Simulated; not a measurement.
Runs of the program on CsBr. Symmetry: Fm-3m, No. 225, cubic system. The conventional cell has a = 7.322 Å, b = 7.322 Å, c = 7.322 Å, α = 90.00°, β = 90.00°, γ = 90.00°. Cs (site symmetry m-3m) is surrounded by 6 Br at 3.66 Å. Around Br (site symmetry m-3m) lie 6 Cs at 3.66 Å. The cell comes from a database or a generator and needn't be the stable form of this composition.

```csv
task,level,potentials or basis,spin,cell,k mesh,smearing,driver,points for each segment of the path,other keys,mesh quality,gap on the mesh (eV),pressure (GPa)
single point,PBEsol+D3(BJ),built-in PAW polarizable,"collinear, ferromagnetic start",as given,3 × 3 × 3,cold 0.1 eV,calculator,-,hamiltonian.xc = pbesol,coarse,(a),-1.2
single point,PBE-EpsX,built-in PAW,off,volume scaled by 0.88,4 × 4 × 4,fermi-dirac 0.1 eV,calculator,-,-,not flagged,7.39,2.1
single point,PBE-EpsX,built-in PAW,off,volume scaled by 0.88,4 × 4 × 4,fermi-dirac 0.1 eV,-,-,-,not flagged,7.39,2.1
band structure,revPBE0,built-in PAW,off,as given,4 × 4 × 4,fixed,chain,4,-,not flagged,6.42,0.8
```

Alike in all rows: cutoff (eV) 420.

Q: Estimate the missing entries.

A: (a) 4.21.

Caveats: some runs use coarse meshes; spin-orbit coupling is left out, which moves the levels of the heavy elements; the thresholds are loose for stress (some runs); odd divisions of the mesh miss points on the zone boundary, where band edges often lie, so the gap on the mesh can be too wide (some runs); the starting moments weren't kept (some runs); the PAW data sets were made with another functional, which shifts forces and pressure a little (some runs); the PAW data sets come from PBE, with cores solved anew for the run's functional, which leaves a small shift of forces and pressure (some runs); the potentials were made for another functional, which shifts forces and pressure (some runs).

A k mesh can miss the band edges, and the runs leave out spin-orbit coupling on Br, Cs.

Run times: 4 timed runs behind this (inputs of 2 atoms) took 1.8 s to 2.7 min of wall time each, on 2 threads of Arm Neoverse V1. Of these: PBE-EpsX single point (2 runs), 22 to 23 s each; revPBE0 band structure, 2.7 min. The times give a sense of scale, and aren't a controlled comparison. The hosts were shared, and the program was a development build.
